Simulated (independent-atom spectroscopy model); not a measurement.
# KDyO₂: photon attenuation

Material: KDyO₂, density 6.062 g/cm³ (from a DFT-relaxed cell). Calculated by the mixture rule from the Elam, Ravel and Sieber tables (narrow beam).

```csv
hν (keV),μ/ρ (cm²/g),half-value layer (mm),photo (%),coherent (%),incoherent (%)
4.46,495.0,0.00231,98.9,1.0,0.0
8.01,252.7,0.00452,98.6,1.3,0.0
10,215.9,0.00530,98.7,1.3,0.0
50,3.115,0.367,85.2,11.0,3.8
59.54,9.057,0.126,95.8,2.9,1.3
80,4.261,0.268,93.5,3.8,2.8
100,2.398,0.477,90.6,4.6,4.8
140.5,1.021,1.12,83.4,5.9,10.8
150,0.8719,1.31,81.5,6.1,12.4
190,0.5063,2.26,72.9,6.8,20.3
```
